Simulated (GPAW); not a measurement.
A run of GPAW 26.7.0 is set up as follows.

The input run.py:

```python
from ase.filters import FrechetCellFilter
from ase.io import read, write
from ase.optimize import BFGS
from gpaw import GPAW, PW, setup_paths

setup_paths.insert(0, '.')

atoms = read('Cu2O.xyz')

calc = GPAW(mode=PW(800),
            xc='BLYP',
            kpts={'size': (6, 6, 6), 'gamma': True},
            occupations={'name': 'fermi-dirac', 'width': 0.05},
            nbands=51,
            convergence={'density': 1e-05, 'forces': 0.0001},
            eigensolver='davidson',
            maxiter=150,
            txt='gpaw.txt')
atoms.calc = calc
opt = BFGS(FrechetCellFilter(atoms), trajectory='relax.traj', logfile='-')
done = opt.run(fmax=0.02, steps=40)
calc.write('gs.gpw')
write('result.traj', atoms)
print('Converged:', done)
print('Cell:', atoms.cell.cellpar().round(4))
print('Volume:', round(atoms.get_volume(), 4))
print(atoms.get_scaled_positions().round(5))
```

Cu2O.xyz

```xyz
6
Lattice="4.2600000000 0.0000000000 0.0000000000 0.0000000000 4.2600000000 0.0000000000 0.0000000000 0.0000000000 4.2600000000" Properties=species:S:1:pos:R:3 pbc="T T T"
Cu     3.1950000000      1.0650000000      3.1950000000
Cu     3.1950000000      3.1950000000      1.0650000000
Cu     1.0650000000      3.1950000000      3.1950000000
Cu     1.0650000000      1.0650000000      1.0650000000
O      2.1300000000      2.1300000000      2.1300000000
O      0.0000000000      0.0000000000      0.0000000000
```

Potentials or basis: PAW data sets generated in the run's folder for this functional, pw.

Launch:

```bash
$ gpaw-setup -f BLYP Cu O
$ OMP_NUM_THREADS=1 python run.py
```

Problem. Predict the relaxed cell.

Solution. a = 4.364 Å, b = 4.364 Å, c = 4.364 Å, α = 90.00°, β = 90.00°, γ = 90.00°.

Problem. Predict the relaxed volume.

Solution. 13.85 Å³/atom.

Step by step:
```csv
step,energy change (eV),largest force (eV/Å),pressure (GPa),volume (Å³)
1,0.0000,0.0000,8.81,77.31
2,-0.0226,0.0000,8.10,77.70
3,-0.1764,0.0001,0.65,82.65
4,-0.1793,0.0000,0.06,83.13
```

Caveat: with these Cu and Au data sets, volumes or pressures lay over 1.5 % or 2 GPa off other programs in two to four cells of ten; the real-space grid changes only in steps as the cell moves. Zero-point motion and thermal expansion aren't in these numbers.

Cost: the BLYP cell relaxation behind this (6 atoms in its input) took 4.9 min on one thread of Arm Neoverse V2. The host was shared, so the time is rough.
